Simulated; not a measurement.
## BaAlSiH: convergence with ecutfock ratio

Input of the first run (ecutfock ratio 1); the others differ in this setting and in those tied to it:

The input input.yaml:

```yaml
crystal:
  lattice:
    - [4.3342275204, 0.0, 0.0]
    - [-2.1671137602, 3.7535511384, 0.0]
    - [0.0, 0.0, 5.262552]
  atoms:
    - { symbol: Ba, position: [0.0, 0.0, 0.000436] }
    - { symbol: Si, position: [0.3333333333, 0.6666666667, 0.542307] }
    - { symbol: Al, position: [0.6666666667, 0.3333333333, 0.465248] }
    - { symbol: H, position: [0.6666666667, 0.3333333333, 0.13491] }
hamiltonian:
  xc: hse06
  pseudopotentials: { kind: paw }
kpoints:
  mp_grid: { grid: [4, 4, 3] }
scf:
  occupations: { method: cold, width: 0.05 }
  exx: { ecutfock_ratio: 1 }
output:
  forces: true
  stress: true
  eigenvalues: true
```

Potentials or basis: built-in PAW.

Command:

```bash
$ dft run input.yaml --threads 2 --pin off --max-ram 5632MiB --backend cpu --events-out ev --progress --plain --runs-dir out
```

The cell comes from a database or a generator and needn't be the stable form of this composition.

Hardware: 2 threads of Intel(R) Xeon(R) 6975P-C (Granite Rapids), on a shared host.

```tsv
ecutfock ratio	energy less the tightest run, at zero smearing (meV/atom)	SCF cycles	CPU time (s)	peak memory (GiB)
1	0.03	14	15	0.89
2	0.00	14	20	1
3	0.00	14	23	1.1
4	0.00	14	23	1.1
```

Against the tightest run, the energy stays within 1 meV/atom from 1 on. The tightest run that finished is the yardstick and may itself not be fully converged.

Caveat, for the tightest run too: odd divisions of the mesh miss points on the zone boundary, where band edges often lie, so the gap on the mesh can be too wide; spin-orbit coupling is left out, which moves the levels of the heavy elements.
